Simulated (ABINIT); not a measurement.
Runs of ABINIT 10.8.3 (patched build) on InTe. Symmetry: Fm-3m, No. 225, cubic system. Conventional cell: a = 6.160 Å, b = 6.160 Å, c = 6.160 Å, α = 90.00°, β = 90.00°, γ = 90.00°. Around Te (site symmetry m-3m) lie 6 In at 3.08 Å. Around In (site symmetry m-3m) lie 6 Te at 3.08 Å. 

```csv
task,level,potentials or basis,cell,k mesh,cutoff (eV),share of exact exchange,most SCF steps,cell freedom (optcell),cutoff smearing ecutsm (Ha),optimiser (ionmov),mesh quality,gap on the mesh (eV),pressure (GPa)
single point,HSE06,SG15 NC PBE v1.2,as given,3 × 3 × 3,707,0.25,60,-,-,-,coarse,none,(a)
single point,HSE06,SG15 NC PBE v1.2,as given,3 × 3 × 3,707,0.5,60,-,-,-,coarse,none,-3.3
relaxation of cell and atoms,PBE,JTH PAW PBE v2.0,relaxed to 20 GPa,8 × 8 × 8,599,-,-,2,0.5,2,not flagged,none,20.0
single point,HSE06,SG15 NC PBE v1.2,as given,3 × 3 × 3,707,0.05,60,-,-,-,coarse,none,3.0
single point,HSE06,SG15 NC PBE v1.2,as given,3 × 3 × 3,707,0.35,60,-,-,-,coarse,none,-1.2
```

Alike in all rows: no spin polarisation; smearing fermi-dirac 0.05 eV.

Q: Fill in the values left out.

A: (a) 0.2.

Caveats: some runs use coarse meshes; exact exchange is summed on a coarse mesh, which widens gaps by tenths of an eV (some runs); Libxc's HSE differs a little from that of other programs (some runs); the potentials were made for another functional, which shifts forces and pressure (some runs).

A k mesh can miss the band edges, and the runs leave out spin-orbit coupling on In, Te.

A gap of «none» marks a metal or a gap under the smearing width.

The runs don't all hold the same shells in valence.

Wall-clock times with 2 atoms in the input: PBE cell relaxation, 2.5 min on one thread of Arm Neoverse V2; HSE06 single point (4 runs), 2.1 to 5.3 min each on 4 MPI ranks of Arm Neoverse V1. Launch command of the longest: `mpirun --bind-to none -np 4 abinit run.abi > log 2>&1`. Each time covers all that its run computed. The hosts were shared, so the times are rough.
